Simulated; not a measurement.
Here are 2 structures of KRb2InF6, each relaxed with r2SCAN. Computed at 0 K without zero-point motion; spin polarisation is off.

published Fm-3m (10 atoms):
Space group Fm-3m (No. 225). a = 9.121 Å, b = 9.121 Å, c = 9.121 Å, α = 90.00°, β = 90.00°, γ = 90.00°

| atom | site | symmetry | x | y | z |
| --- | --- | --- | --- | --- | --- |
| K | 4b | m-3m | 0.5000 | 0.0000 | 0.0000 |
| Rb | 8c | -43m | 0.2500 | 0.7500 | 0.7500 |
| In | 4a | m-3m | 0.0000 | 0.0000 | 0.0000 |
| F | 24e | 4m.m | 0.5000 | 0.0000 | 0.7271 |

published I4/m (10 atoms):
Space group I4/m (No. 87). a = 6.349 Å, b = 6.349 Å, c = 9.261 Å, α = 90.00°, β = 90.00°, γ = 90.00°

| atom | site | symmetry | x | y | z |
| --- | --- | --- | --- | --- | --- |
| K | 2b | 4/m.. | 0.5000 | 0.5000 | 0.0000 |
| Rb | 4d | -4.. | 0.0000 | 0.5000 | 0.2500 |
| In | 2a | 4/m.. | 0.0000 | 0.0000 | 0.0000 |
| F | 8h | m.. | 0.8396 | 0.2852 | 0.0000 |
| F | 4e | 4.. | 0.0000 | 0.0000 | 0.2252 |

Problem. Which is lowest in energy with r2SCAN, and by how much?

Solution. Among these cells the lowest with r2SCAN is published I4/m (10 atoms), 13 meV an atom below the next, published Fm-3m (10 atoms). Other structures, not computed here, could lie lower.

Problem. Does the order change among the functionals that relaxed these cells?

Solution. Not for the lowest cell. PBE agrees on the lowest cell. PBE: published Fm-3m (10 atoms) 13, published I4/m (10 atoms) 0 meV an atom.

Problem. What gaps does HSE06 give on these cells?

Solution. published Fm-3m (10 atoms): 7.52 i (L → Γ); published I4/m (10 atoms): 7.63 i (N → Γ) (eV; d direct, i indirect).

Problem. What gaps does PBE give on these cells?

Solution. published Fm-3m (10 atoms): 5.54 i (L → Γ); published I4/m (10 atoms): 5.63 i (N → Γ) (eV; d direct, i indirect).

No spin-orbit coupling is included; it can move band edges with weight on the heavy atoms by tenths of an eV.

The meshes of the hybrids are coarse, so their gaps aren't converged to the digits shown.

Cost: 12 timed runs behind this (inputs of 10 atoms) needed 7.1 to 87 s of wall time each (median 31 s), on 2 threads of AMD EPYC 7R13 (Zen 3), plus one NVIDIA H100 GPU for 4 of the runs. For example: PBE band structure (2 runs), 7.1 to 12 s each on 2 threads; r2SCAN single point (2 runs), 8.7 to 14 s each on 2 threads; PBE relaxation (2 runs), 11 to 55 s each on 2 threads; r2SCAN relaxation (2 runs), 17 to 58 s each on 2 threads; HSE06 single point (2 runs), 58 to 87 s each on one NVIDIA H100 GPU, with 2 threads. The times give a sense of scale, and aren't a controlled comparison. The hosts were shared with other jobs. The program was a development build.
